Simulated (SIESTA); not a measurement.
# AlGaP2: equation of state with PBE

The system is AlGaP2.

```xyz
4
Lattice="3.8655 0.0000 0.0000 0.0000 3.8655 0.0000 0.0000 0.0000 5.4556" Properties=species:S:1:pos:R:3 pbc="T T T"
Ga    0.0000    0.0000    0.0000
P     1.9327    0.0000    4.0896
P     0.0000    1.9327    1.3660
Al    1.9327    1.9327    2.7278
```

The cell comes from a database or a generator and needn't be the stable form of this composition.

```json
{
 "Program": "SIESTA 5.4.2",
 "Task": "equation of state",
 "Functional": "PBE",
 "Potentials or basis": "PseudoDojo 0.4 standard (PBE files)",
 "Basis": "DZP (energy shift 0.003 Ry; two zetas on semicore shells)",
 "Grid cutoff": "800 Ry",
 "Energy shift": "0.003 Ry",
 "k mesh": "7 × 7 × 5",
 "Occupations": "fermi-dirac, width 0.05 eV",
 "Spin": "no spin polarisation"
}
```

- Equilibrium volume: 21.04 Å³/atom
- Bulk modulus at fixed shape and positions: 79 GPa
- Pressure derivative of the bulk modulus: 4.4

Energy against volume, from the lowest point:
```csv
volume (Å³/atom),energy (meV/atom)
19.157,49.34
19.564,29.10
19.972,14.61
20.379,5.26
20.787,0.54
21.195,0.00
21.602,3.24
```

All runs of the series together: 18 min on 1 thread of Intel(R) Xeon(R) Platinum 8488C (Sapphire Rapids), with other jobs on the host.

Caveat: the cell was scaled at fixed shape and fractional positions, which overstates the stiffness of a crystal with free parameters, most of all of layers and chains; the basis of atomic orbitals isn't converged, which shifts pressures, moduli and gaps.
